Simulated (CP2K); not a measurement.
MnRh under changes of volume

One of the cells (14.103 Å³/atom); the others are scaled copies at fixed shape and fractional positions:

```
Rh Mn
1.0
     3.04400    0.00000    0.00000
     0.00000    3.04400    0.00000
     0.00000    0.00000    3.04400
Rh Mn
1 1
Direct
  0.50000 0.50000 0.50000
  0.00000 0.00000 0.00000
```

| Quantity | Value |
| --- | --- |
| Program | CP2K 2026.2 |
| Functional | PBEsol |
| Potentials or basis | POTENTIAL_UZH Rh GTH-PBE-q17; GTH_POTENTIALS Mn GTH-PBE-q15; TZVP-MOLOPT-PBE-GTH, TZVP-MOLOPT-SR-GTH basis |
| Density cutoff | 6803 eV |
| k mesh | 9 × 9 × 9 |
| Occupations | fermi-dirac, width 0.1 eV |
| Spin | collinear spin, ferromagnetic start |
| Starting moments | [0.6, 4.0] μB |

```tsv
volume (Å³/atom)	energy over the lowest point (meV/atom)	pressure (GPa)	moment (μB per cell)
13.257	1.69	3.5	4.04
13.539	0.00	-1.0	4.06
13.821	5.75	-5.0	4.07
14.103	?	?	?
14.385	36.31	-11.5	4.09
14.667	59.63	-14.2	4.10
14.949	87.41	-16.5	4.11
```

**Question.** What does the run at 14.103 Å³/atom give?

**Answer.** Energy over the lowest point 18.11 meV/atom; pressure -8.5 GPa; moment 4.08 μB per cell.

Worked out: A Birch-Murnaghan fit of order 3 (a polynomial in V^(-2/3)) to the other rows has its minimum at 13.46 Å³/atom with B0 = V·E''(V) = 210 GPa and B' = 5.0. It gives 18.13 meV/atom at 14.103 Å³/atom, against the run's 18.11, and -dE/dV = -8.7 GPa, against -8.5. A straight line through the other rows of the moment, of slope 0.0393 μB per Å³/atom, gives 4.08 μB, against the run's 4.08.

Energies are extrapolated to zero smearing.

Caveats: the potentials were made for another functional, which shifts forces and pressure; the basis of atomic orbitals isn't converged, which shifts pressures, moduli and gaps.

Run times: 7 timed runs behind this (PBEsol single point; inputs of 2 atoms) took 1.8 to 3.4 min of wall time each (median 2.1 min), on one thread of Intel Xeon 6975P-C (Granite Rapids). Launch command: `OMP_NUM_THREADS=1 cp2k.psmp -i mnrh_eos.inp -o mnrh_eos.out`. The hosts were shared, so the times are rough.
